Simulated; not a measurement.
# LaTe: one cell under several functionals

Aim: hold the geometry of LaTe and change the functional (LDA, PBEsol, PBE), with LAPW and PAW, to see how pressure and electronic structure move. Some runs scale the volume too.

Computed with an electronic-structure code (DFT, scalar-relativistic, functionals as named in each step, unless a step's input says otherwise).

**1. The system as given**

The structure is cubic, space group Fm-3m (No. 225). The conventional cell has a = 6.494 Å, b = 6.494 Å, c = 6.494 Å, α = 90.00°, β = 90.00°, γ = 90.00°. La (site symmetry m-3m) has 6 Te at 3.25 Å as nearest neighbours. Te (site symmetry m-3m) has 6 La at 3.25 Å as nearest neighbours.

As a file:

```cif
data_structure
_symmetry_space_group_name_H-M 'Fm-3m'
_symmetry_Int_Tables_number 225
_cell_length_a 6.4943
_cell_length_b 6.4943
_cell_length_c 6.4943
_cell_angle_alpha 90.000
_cell_angle_beta 90.000
_cell_angle_gamma 90.000
_cell_volume 273.90
loop_
_atom_site_label
_atom_site_type_symbol
_atom_site_symmetry_multiplicity
_atom_site_Wyckoff_symbol
_atom_site_fract_x
_atom_site_fract_y
_atom_site_fract_z
_atom_site_occupancy
La1 La 4 a 0.00000 0.00000 0.00000 1
Te1 Te 4 b 0.50000 0.00000 0.00000 1
```

The file gives the conventional cell by its symmetry; the runs use the cell typed in the input.

Atoms are numbered in the order of the input: La1, Te2.

**2. LDA, LAPW**

input.yaml reads:

```yaml
crystal:
  lattice:
    - [0.0, 3.2471306636, 3.2471306636]
    - [3.2471306636, 0.0, 3.2471306636]
    - [3.2471306636, 3.2471306636, 0.0]
  atoms:
    - { symbol: La, position: [0.0, 0.0, 0.0] }
    - { symbol: Te, position: [0.5, 0.5, 0.5] }
kpoints:
  mp_grid: { grid: [9, 9, 9] }
  band_path:
    path:
      - [0.0, 0.0, 0.0]
      - [0.5, 0.0, 0.5]
      - [0.625, 0.25, 0.625]
      - [0.375, 0.375, 0.75]
      - [0.0, 0.0, 0.0]
      - [0.5, 0.5, 0.5]
      - [0.5, 0.25, 0.75]
      - [0.5, 0.0, 0.5]
    npoints: 5
scf:
  occupations: { method: fermi_dirac, width: 0.05 }
hamiltonian:
  xc: lda
  pseudopotentials: { kind: all_electron, lapw: { basis_error: 0.001 } }
output:
  forces: true
  stress: true
  eigenvalues: true
```

The program printed, cut to the lines that bear on the results:

```text
LAPW: plane waves up to 6.460 Å⁻¹, error target 1.0e-3 eV per atom; small_component_spin mean_spin; Te in spheres of 1.644 Å, 24 of its electrons in bands, Dirac shells []; La in spheres of 1.603 Å, 29 of its electrons in bands, Dirac shells []
[...]
Pseudopotentials: kind: all_electron
Pseudopotential: La, LAPW, valence charge 29, Koelling and Harmon's equation, gaussian nucleus
Pseudopotential: Te, LAPW, valence charge 24, Koelling and Harmon's equation, gaussian nucleus
Functional definition: SPW92
[...]
Crystal: 2 atoms, lattice volume = 68.475 Å³
Basis set: ecut = 158.9938359838775 eV, 331 PW (Γ), exchange–correlation at level 2
Bands: 32, of which v1, the nominal top of the filled ones, is band 27 counted from 1 (26 counted from 0)
Symmetry: 48 space group operations
Space group: Fm-3m (ITA 225), of the structure as read, at distance tolerance 4.1e-5 Å
k-points: 35 of 729
[...]
SCF iter   1: F=—  HF=-415669.447559 eV  |F-HF|=—  |Δ(HF+E_count)|=         —  Δρ=8.84e-3  dr2=1.01e-1  ethr=1.90e-4  ⟨swp⟩=3.1  Hψ=7322  notcnv=0
[...]
SCF iter   9: F=-415669.395572 eV  HF=-415669.395572 eV  |F-HF|=6.94e-8  |Δ(HF+E_count)|=   9.93e-7  Δρ=6.07e-6  dr2=5.86e-8  ethr=1.20e-9  ⟨swp⟩=2.9  Hψ=3688  notcnv=0
[...]
NSCF: frozen V_eff on 36 k-points
SCF converged after 9 iterations
Free energy (F): -415669.395572 eV
[...]
E sigma→0 (E₀):  -415669.390309 eV
Entropy (-TS):   -0.010527 eV (-5.263 meV/atom)
Fermi energy:    13.533190 eV
[...]
--- Forces (eV/Å), atoms counted from 1 ---
  atom   1  La    -0.00000000     0.00000000     0.00000000
  atom   2  Te     0.00000000     0.00000000     0.00000000
[...]
--- Stress (GPa, compression-positive) ---
       -3.926942      -0.000000       0.000000
       -0.000000      -3.926942      -0.000000
        0.000000      -0.000000      -3.926942
  P = ⅓ Tr σ = -3.9269 GPa (-39.269 kbar)
--- Band table (eV; the first three rows and the last of 35) ---
[...]
```

Wall time 14 s (1 thread, shared host).

This run gives: pressure -3.93 GPa; no gap.

**3. LDA, PAW**

input.yaml, as its differences from that of step 2:

```diff
@@ -25,3 +25,3 @@
   xc: lda
-  pseudopotentials: { kind: all_electron, lapw: { basis_error: 0.001 } }
+  pseudopotentials: { kind: paw }
 output:
@@ -30 +30,2 @@
   eigenvalues: true
+  efg: { contact_densities: true }
```

The program printed, cut to the lines that bear on the results:

```text
Te, La: output.efg is read without spin–orbit coupling, which moves field gradients at and beside such atoms by some per cent and up to a factor of two; PAW files take it under magnetization.noncollinear and magnetization.spin_orbit
[...]
Pseudopotentials: kind: paw
Pseudopotential: La, paw, valence charge 11, recommended cutoff 420 eV (normal)
Pseudopotential: Te, paw, valence charge 16, recommended cutoff 420 eV (normal)
[... 1 set-up line as earlier in the session ...]
[...]
Crystal: 2 atoms, lattice volume = 68.475 Å³
Basis set: ecut = 420 eV, 1363 PW (Γ)
Bands: 18, of which v1, the nominal top of the filled ones, is band 14 counted from 1 (13 counted from 0)
[... 2 set-up lines as earlier in the session ...]
k-points: 35 of 729
[...]
  atom   1  La    -0.00000000    -0.00000000     0.00000000
  atom   2  Te     0.00000000    -0.00000000    -0.00000000
[...]
--- Stress (GPa, compression-positive) ---
       -3.952903      -0.000000       0.000000
       -0.000000      -3.952903       0.000000
       -0.000000       0.000000      -3.952903
  P = ⅓ Tr σ = -3.9529 GPa (-39.529 kbar)
--- PAW observables at the nuclei: V_zz in 10²¹ V/m², potentials from the cell's mean, atoms counted from 1 ---
  atom   1  La V_zz =    -0.000000   η = 0.0000   by run symmetry: forbidden
            electrostatic potential = -9875.602647 V   contact ρ = 2238417.408149 e/Å³
  atom   2  Te V_zz =    -0.000000   η = 0.0000   by run symmetry: forbidden
            electrostatic potential = -8649.907386 V   contact ρ = 1462929.095973 e/Å³
--- Band table (eV; the first three rows and the last of 35) ---
  k-point 0: bands = ["-26.4047", "-26.4047", "-26.3829", "-26.3829", "-26.3829", "-22.6198", "-6.2190", "-6.2190", "-6.2190", "-1.4219", "8.5953", "8.5953", "8.5953", "10.9040", "10.9040", "10.9040", "11.5499", "11.5499"]
[...]
```

Run time: 7.3 s. Hardware: 1 thread, shared host.

In short: pressure -3.95 GPa; no gap.

**4. PBEsol, LAPW**

input.yaml, as its differences from that of step 3:

```diff
@@ -24,4 +24,4 @@
 hamiltonian:
-  xc: lda
-  pseudopotentials: { kind: paw }
+  xc: pbesol
+  pseudopotentials: { kind: all_electron, lapw: { basis_error: 0.001 } }
 output:
@@ -30,2 +30 @@
   eigenvalues: true
-  efg: { contact_densities: true }
```

The program printed, cut to the lines that bear on the results:

```text
LAPW: plane waves up to 6.477 Å⁻¹, error target 1.0e-3 eV per atom; small_component_spin mean_spin; Te in spheres of 1.640 Å, 24 of its electrons in bands, Dirac shells []; La in spheres of 1.607 Å, 29 of its electrons in bands, Dirac shells []
[...]
[... 3 set-up lines as earlier in the session ...]
Functional definition: PBEsol
[...]
Crystal: 2 atoms, lattice volume = 68.475 Å³
Basis set: ecut = 159.84718389829254 eV, 331 PW (Γ), exchange–correlation at level 2
Bands: 32, of which v1, the nominal top of the filled ones, is band 27 counted from 1 (26 counted from 0)
[... 2 set-up lines as earlier in the session ...]
k-points: 35 of 729
[...]
SCF iter   1: F=—  HF=-415828.575099 eV  |F-HF|=—  |Δ(HF+E_count)|=         —  Δρ=7.84e-3  dr2=7.56e-2  ethr=1.43e-4  ⟨swp⟩=3.1  Hψ=7412  notcnv=0
[...]
SCF iter   9: F=-415828.543108 eV  HF=-415828.543108 eV  |F-HF|=4.89e-8  |Δ(HF+E_count)|=   5.90e-7  Δρ=5.55e-6  dr2=4.84e-8  ethr=9.47e-10  ⟨swp⟩=2.8  Hψ=3679  notcnv=0
[...]
NSCF: frozen V_eff on 36 k-points
SCF converged after 9 iterations
Free energy (F): -415828.543108 eV
[...]
E sigma→0 (E₀):  -415828.537967 eV
Entropy (-TS):   -0.010282 eV (-5.141 meV/atom)
Fermi energy:    13.673444 eV
[...]
--- Forces (eV/Å), atoms counted from 1 ---
  atom   1  La    -0.00000000     0.00000000     0.00000000
  atom   2  Te     0.00000000    -0.00000000    -0.00000000
[...]
--- Stress (GPa, compression-positive) ---
       -2.662245      -0.000000      -0.000000
       -0.000000      -2.662245      -0.000000
       -0.000000      -0.000000      -2.662245
  P = ⅓ Tr σ = -2.6622 GPa (-26.622 kbar)
--- Band table (eV; the first three rows and the last of 35) ---
[...]
```

Run time: 15 s. Hardware: 1 thread, shared host.

In short: pressure -2.66 GPa; no gap.

**5. PBEsol, PAW**

input.yaml, as its differences from that of step 4:

```diff
@@ -25,3 +25,3 @@
   xc: pbesol
-  pseudopotentials: { kind: all_electron, lapw: { basis_error: 0.001 } }
+  pseudopotentials: { kind: paw }
 output:
@@ -30 +30,2 @@
   eigenvalues: true
+  efg: { contact_densities: true }
```

The program printed, cut to the lines that bear on the results:

```text
Te, La: output.efg is read without spin–orbit coupling, which moves field gradients at and beside such atoms by some per cent and up to a factor of two; PAW files take it under magnetization.noncollinear and magnetization.spin_orbit
[...]
[... 4 set-up lines as earlier in the session ...]
[...]
Crystal: 2 atoms, lattice volume = 68.475 Å³
Basis set: ecut = 420 eV, 1363 PW (Γ), exchange–correlation on 64×64×64 points (8 copies of the dense FFT grid, shifted against one another)
Bands: 18, of which v1, the nominal top of the filled ones, is band 14 counted from 1 (13 counted from 0)
[... 2 set-up lines as earlier in the session ...]
k-points: 35 of 729
[...]
  atom   1  La    -0.00000000     0.00000000     0.00000000
  atom   2  Te     0.00000000     0.00000000     0.00000000
[...]
--- Stress (GPa, compression-positive) ---
       -2.684762      -0.000000       0.000000
       -0.000000      -2.684762       0.000000
        0.000000      -0.000000      -2.684762
  P = ⅓ Tr σ = -2.6848 GPa (-26.848 kbar)
--- PAW observables at the nuclei: V_zz in 10²¹ V/m², potentials from the cell's mean, atoms counted from 1 ---
  atom   1  La V_zz =    +0.000000   η = 0.0000   by run symmetry: forbidden
            electrostatic potential = -9875.267723 V   contact ρ = 2244004.603587 e/Å³
  atom   2  Te V_zz =    -0.000000   η = 0.0000   by run symmetry: forbidden
            electrostatic potential = -8649.875911 V   contact ρ = 1466624.541345 e/Å³
--- Band table (eV; the first three rows and the last of 35) ---
  k-point 0: bands = ["-26.3127", "-26.3127", "-26.2912", "-26.2912", "-26.2912", "-22.4452", "-6.0836", "-6.0836", "-6.0836", "-1.2305", "8.7406", "8.7406", "8.7406", "11.0405", "11.0405", "11.0405", "11.6772", "11.6772"]
[...]
```

Wall time 8 s (1 thread, shared host).

Result: pressure -2.68 GPa; no gap.

**6. PBE, LAPW**

input.yaml, as its differences from that of step 5:

```diff
@@ -24,4 +24,4 @@
 hamiltonian:
-  xc: pbesol
-  pseudopotentials: { kind: paw }
+  xc: pbe
+  pseudopotentials: { kind: all_electron, lapw: { basis_error: 0.001 } }
 output:
@@ -30,2 +30 @@
   eigenvalues: true
-  efg: { contact_densities: true }
```

The program printed, cut to the lines that bear on the results:

```text
LAPW: plane waves up to 6.476 Å⁻¹, error target 1.0e-3 eV per atom; small_component_spin mean_spin; Te in spheres of 1.640 Å, 24 of its electrons in bands, Dirac shells []; La in spheres of 1.607 Å, 29 of its electrons in bands, Dirac shells []
[...]
[... 3 set-up lines as earlier in the session ...]
Functional definition: PBE
[...]
Crystal: 2 atoms, lattice volume = 68.475 Å³
Basis set: ecut = 159.79847284775744 eV, 331 PW (Γ), exchange–correlation at level 2
Bands: 32, of which v1, the nominal top of the filled ones, is band 27 counted from 1 (26 counted from 0)
[... 2 set-up lines as earlier in the session ...]
k-points: 35 of 729
[...]
SCF iter   1: F=—  HF=-415995.782957 eV  |F-HF|=—  |Δ(HF+E_count)|=         —  Δρ=8.49e-3  dr2=9.38e-2  ethr=1.77e-4  ⟨swp⟩=3.1  Hψ=7338  notcnv=0
[...]
SCF iter  10: F=-415995.759499 eV  HF=-415995.759499 eV  |F-HF|=4.39e-8  |Δ(HF+E_count)|=   1.41e-8  Δρ=4.71e-6  dr2=4.19e-8  ethr=3.35e-10  ⟨swp⟩=2.0  Hψ=3647  notcnv=0
[...]
NSCF: frozen V_eff on 36 k-points
SCF converged after 10 iterations
Free energy (F): -415995.759499 eV
[...]
E sigma→0 (E₀):  -415995.754320 eV
Entropy (-TS):   -0.010357 eV (-5.179 meV/atom)
Fermi energy:    13.838343 eV
[...]
--- Forces (eV/Å), atoms counted from 1 ---
  atom   1  La    -0.00000000     0.00000000    -0.00000000
  atom   2  Te     0.00000000    -0.00000000    -0.00000000
[...]
--- Stress (GPa, compression-positive) ---
       -0.169144      -0.000000       0.000000
       -0.000000      -0.169144      -0.000000
        0.000000      -0.000000      -0.169144
  P = ⅓ Tr σ = -0.1691 GPa (-1.691 kbar)
--- Band table (eV; the first three rows and the last of 35) ---
[...]
```

It took 16 s on 1 thread, shared host.

Read from it: pressure -0.17 GPa; no gap.

**7. PBE, PAW**

input.yaml, as its differences from that of step 6:

```diff
@@ -25,3 +25,3 @@
   xc: pbe
-  pseudopotentials: { kind: all_electron, lapw: { basis_error: 0.001 } }
+  pseudopotentials: { kind: paw }
 output:
@@ -30 +30,2 @@
   eigenvalues: true
+  efg: { contact_densities: true }
```

The program printed, cut to the lines that bear on the results:

```text
Te, La: output.efg is read without spin–orbit coupling, which moves field gradients at and beside such atoms by some per cent and up to a factor of two; PAW files take it under magnetization.noncollinear and magnetization.spin_orbit
[...]
[... 4 set-up lines as earlier in the session ...]
[...]
Crystal: 2 atoms, lattice volume = 68.475 Å³
Basis set: ecut = 420 eV, 1363 PW (Γ), exchange–correlation on 64×64×64 points (8 copies of the dense FFT grid, shifted against one another)
Bands: 18, of which v1, the nominal top of the filled ones, is band 14 counted from 1 (13 counted from 0)
[... 2 set-up lines as earlier in the session ...]
k-points: 35 of 729
[...]
  atom   1  La    -0.00000000     0.00000000    -0.00000000
  atom   2  Te     0.00000000    -0.00000000     0.00000000
[...]
--- Stress (GPa, compression-positive) ---
       -0.188938      -0.000000       0.000000
        0.000000      -0.188938       0.000000
       -0.000000       0.000000      -0.188938
  P = ⅓ Tr σ = -0.1889 GPa (-1.889 kbar)
--- PAW observables at the nuclei: V_zz in 10²¹ V/m², potentials from the cell's mean, atoms counted from 1 ---
  atom   1  La V_zz =    -0.000000   η = 0.0000   by run symmetry: forbidden
            electrostatic potential = -9875.229053 V   contact ρ = 2247053.618915 e/Å³
  atom   2  Te V_zz =    +0.000000   η = 0.0000   by run symmetry: forbidden
            electrostatic potential = -8650.107489 V   contact ρ = 1468702.726154 e/Å³
--- Band table (eV; the first three rows and the last of 35) ---
  k-point 0: bands = ["-26.2318", "-26.2318", "-26.2107", "-26.2107", "-26.2107", "-22.3309", "-5.9886", "-5.9886", "-5.9886", "-1.0684", "8.8709", "8.8709", "8.8709", "11.2094", "11.2094", "11.2094", "11.8312", "11.8312"]
[...]
```

Wall time 7.8 s (1 thread, shared host).

This run gives: pressure -0.19 GPa; no gap.

**8. PBE, LAPW, volume × 0.96**

input.yaml reads:

```yaml
crystal:
  lattice:
    - [0.0, 3.2032451398, 3.2032451398]
    - [3.2032451398, 0.0, 3.2032451398]
    - [3.2032451398, 3.2032451398, 0.0]
  atoms:
    - { symbol: La, position: [0.0, 0.0, 0.0] }
    - { symbol: Te, position: [0.5, 0.5, 0.5] }
kpoints:
  mp_grid: { grid: [9, 9, 9] }
scf:
  occupations: { method: fermi_dirac, width: 0.05 }
hamiltonian:
  xc: pbe
  pseudopotentials: { kind: all_electron, lapw: { basis_error: 0.001 } }
output:
  forces: true
  stress: true
  eigenvalues: true
```

The program printed, cut to the lines that bear on the results:

```text
LAPW: plane waves up to 6.582 Å⁻¹, error target 1.0e-3 eV per atom; small_component_spin mean_spin; Te in spheres of 1.622 Å, 24 of its electrons in bands, Dirac shells []; La in spheres of 1.581 Å, 29 of its electrons in bands, Dirac shells []
[...]
[... 4 set-up lines as earlier in the session ...]
[...]
Crystal: 2 atoms, lattice volume = 65.736 Å³
Basis set: ecut = 165.06446560416595 eV, 331 PW (Γ), exchange–correlation at level 2
Bands: 32, of which v1, the nominal top of the filled ones, is band 27 counted from 1 (26 counted from 0)
[... 1 set-up line as earlier in the session ...]
Space group: Fm-3m (ITA 225), of the structure as read, at distance tolerance 4.0e-5 Å
k-points: 35 of 729
[...]
SCF iter   1: F=—  HF=-415995.766538 eV  |F-HF|=—  |Δ(HF+E_count)|=         —  Δρ=8.60e-3  dr2=8.70e-2  ethr=1.64e-4  ⟨swp⟩=3.1  Hψ=7406  notcnv=0
[...]
SCF iter  10: F=-415995.742478 eV  HF=-415995.742478 eV  |F-HF|=2.65e-8  |Δ(HF+E_count)|=   2.05e-8  Δρ=3.90e-6  dr2=2.71e-8  ethr=2.62e-10  ⟨swp⟩=2.0  Hψ=3644  notcnv=0
[...]
SCF converged after 10 iterations
Free energy (F): -415995.742478 eV
[...]
E sigma→0 (E₀):  -415995.737557 eV
Entropy (-TS):   -0.009842 eV (-4.921 meV/atom)
Fermi energy:    14.469241 eV
[...]
--- Forces (eV/Å), atoms counted from 1 ---
  atom   1  La    -0.00000000     0.00000000    -0.00000000
  atom   2  Te     0.00000000    -0.00000000    -0.00000000
[...]
--- Stress (GPa, compression-positive) ---
        2.252243      -0.000000      -0.000000
       -0.000000       2.252243      -0.000000
       -0.000000      -0.000000       2.252243
  P = ⅓ Tr σ = 2.2522 GPa (22.522 kbar)
--- Band table (eV; the first three rows and the last of 35) ---
[...]
```

It took 13 s on 1 thread, shared host.

This run gives: pressure 2.25 GPa; no gap.

**9. PBE, PAW, volume × 0.96**

input.yaml, as its differences from that of step 8:

```diff
@@ -14,3 +14,3 @@
   xc: pbe
-  pseudopotentials: { kind: all_electron, lapw: { basis_error: 0.001 } }
+  pseudopotentials: { kind: paw }
 output:
@@ -19 +19,2 @@
   eigenvalues: true
+  efg: { contact_densities: true }
```

The program printed, cut to the lines that bear on the results:

```text
Te, La: output.efg is read without spin–orbit coupling, which moves field gradients at and beside such atoms by some per cent and up to a factor of two; PAW files take it under magnetization.noncollinear and magnetization.spin_orbit
[...]
[... 4 set-up lines as earlier in the session ...]
[...]
Crystal: 2 atoms, lattice volume = 65.736 Å³
Basis set: ecut = 420 eV, 1243 PW (Γ), exchange–correlation on 64×64×64 points (8 copies of the dense FFT grid, shifted against one another)
Bands: 18, of which v1, the nominal top of the filled ones, is band 14 counted from 1 (13 counted from 0)
[... 2 set-up lines as earlier in the session ...]
k-points: 35 of 729
[...]
  atom   1  La    -0.00000000    -0.00000000     0.00000000
  atom   2  Te     0.00000000    -0.00000000     0.00000000
[...]
--- Stress (GPa, compression-positive) ---
        2.229497       0.000000      -0.000000
        0.000000       2.229497       0.000000
        0.000000      -0.000000       2.229497
  P = ⅓ Tr σ = 2.2295 GPa (22.295 kbar)
--- PAW observables at the nuclei: V_zz in 10²¹ V/m², potentials from the cell's mean, atoms counted from 1 ---
  atom   1  La V_zz =    -0.000000   η = 0.0000   by run symmetry: forbidden
            electrostatic potential = -9876.041568 V   contact ρ = 2247055.022910 e/Å³
  atom   2  Te V_zz =    +0.000000   η = 0.0000   by run symmetry: forbidden
            electrostatic potential = -8650.768394 V   contact ρ = 1468702.316311 e/Å³
--- Band table (eV; the first three rows and the last of 35) ---
  k-point 0: bands = ["-25.7119", "-25.7119", "-25.6882", "-25.6882", "-25.6882", "-21.6793", "-5.3477", "-5.3477", "-5.3477", "-0.6273", "9.4177", "9.4177", "9.4177", "11.7189", "11.7189", "11.7189", "12.3906", "12.3906"]
[...]
```

Wall time 6.1 s (1 thread, shared host).

Result: pressure 2.23 GPa; no gap.

**10. Functionals side by side**

| run | pressure (GPa) | SCF cycles, all passes |
| --- | --- | --- |
| LDA, LAPW | -3.93 | 9 |
| LDA, PAW | -3.95 | 6 |
| PBEsol, LAPW | -2.66 | 9 |
| PBEsol, PAW | -2.68 | 7 |
| PBE, LAPW | -0.17 | 10 |
| PBE, PAW | -0.19 | 6 |
| PBE, LAPW, volume × 0.96 | 2.25 | 10 |
| PBE, PAW, volume × 0.96 | 2.23 | 6 |

**11. Summary of results**

```
                          quantity      value
              pressure, LDA (LAPW)  -3.93 GPa
           pressure, PBEsol (LAPW)  -2.66 GPa
              pressure, PBE (LAPW)  -0.17 GPa
pressure, PBE, LAPW, volume × 0.96   2.25 GPa
```

What this shows: LAPW pressures run LDA (-3.9 GPa) < PBEsol (-2.7 GPa) < PBE (-0.2 GPa); a lower pressure means a smaller equilibrium volume. A straight line through the two PBE volumes puts zero pressure near 34.14 Å³/atom. Over the pairs set side by side here (LDA, PBEsol, PBE, PBE), PAW stays within 0.03 GPa of LAPW. Spin-orbit coupling is left out, though the cell holds La; in elements this heavy it can shift bands and gaps by tenths of an eV.
